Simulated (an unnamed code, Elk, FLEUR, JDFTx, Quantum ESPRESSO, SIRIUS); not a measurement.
One calculation of HfC, 6 ways

```
CELL_PARAMETERS angstrom
0.00000 2.32500 2.32500
2.32500 0.00000 2.32500
2.32500 2.32500 0.00000
ATOMIC_POSITIONS crystal
Hf 0.50000 0.50000 0.50000
C 0.00000 0.00000 0.00000
```

Alike in all runs: task equation of state; functional LDA; k mesh 10 × 10 × 10; occupations fermi-dirac, width 0.05 eV; no spin polarisation; no spin-orbit coupling. LDA stands for any of its common fits.

| program and potentials | plane-wave cutoff (eV) | notes | equilibrium volume (Å³/atom) | bulk modulus (GPa) |
| --- | --- | --- | --- | --- |
| Elk, all-electron APW+lo, large basis | - | - | 11.96 | 261.3 |
| FLEUR, all-electron, FLAPW | - | - | 11.95 | 261.2 |
| unnamed code, all-electron LAPW, scalar-relativistic | - | - | 11.96 | 261.4 |
| Quantum ESPRESSO, PseudoDojo 0.4.1 SR LDA standard | 1116 | - | 11.87 | 267.6 |
| SIRIUS, all-electron FP-LAPW, apw+lo standard | - | - | 11.96 | 260.5 |
| JDFTx, PseudoDojo-SR-LDA-0.4.1-standard | 1116 | - | 11.87 | 267.6 |

The equilibrium volume spans 11.87 (Quantum ESPRESSO, PseudoDojo 0.4.1 SR LDA standard) to 11.96 Å³/atom (Elk, all-electron APW+lo, large basis), with all-electron results at 11.95 to 11.96. The bulk modulus spans 260.5 (SIRIUS, all-electron FP-LAPW, apw+lo standard) to 267.6 GPa (JDFTx, PseudoDojo-SR-LDA-0.4.1-standard), with all-electron results at 260.5 to 261.4.

The functional is the same throughout but for its coding, so the spread measures potentials, basis and numerics; runs on potential files found faulty are left out.

Wall times with 2 atoms in the input: LDA equation of state in the unnamed code, 2.9 min on one thread. The hosts were shared, so the times are rough. The unnamed code was a development build. Quantum ESPRESSO was version 7.5.
